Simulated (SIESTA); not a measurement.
SiO2:

```xyz
9
Lattice="5.0605 0.0000 0.0000 -2.5303 4.3825 0.0000 0.0000 0.0000 5.5414" Properties=species:S:1:pos:R:3 pbc="T T T"
Si    2.5303    0.0000    0.0000
Si    1.2651    2.1913    3.6942
Si   -1.2651    2.1913    1.8471
O    -0.9468    3.4683    0.9236
O     0.0000    1.8284    2.7707
O     1.5835    0.9142    4.6178
O     3.4770    0.9142    0.9236
O     2.5303    2.5541    2.7707
O     0.9468    3.4683    4.6178
```

The cell comes from a database or a generator and needn't be the stable form of this composition.

Base run:

| Property | Result |
| --- | --- |
| Program | SIESTA 5.4.2 |
| Functional | PBEsol |
| Potentials or basis | PseudoDojo 0.4 standard (PBEsol files) |
| Basis | DZP (energy shift 0.003 Ry) |
| Grid cutoff | 800 Ry |
| Energy shift | 0.003 Ry |
| k mesh | 6 × 6 × 5 |
| Occupations | fermi-dirac, width 0.05 eV |
| Spin | no spin polarisation |

Its results: band gap on the k mesh 5.78 eV, indirect (least direct gap 5.99 eV); pressure 4.5 GPa; largest force 0.497 eV/Å.

The run is repeated on the same cell with these changes: functional from PBEsol to LDA; potentials or basis from PseudoDojo 0.4 standard (PBEsol files) to PseudoDojo 0.4 standard (LDA files). What comes out?

Band gap on the k mesh 5.69 eV, indirect (least direct gap 5.90 eV); pressure -0.4 GPa; largest force 0.270 eV/Å.

Caveats: the basis of atomic orbitals isn't converged, which shifts pressures, moduli and gaps.

Wall times with 9 atoms in the input: LDA band structure, 98 s; PBEsol band structure, 1.7 min. They ran on one thread of Arm Neoverse V1. Launch command of the longer: `siesta < SiO2.fdf > SiO2.out 2>&1`. Each time covers all that its run computed. The hosts were shared, so the times are rough.
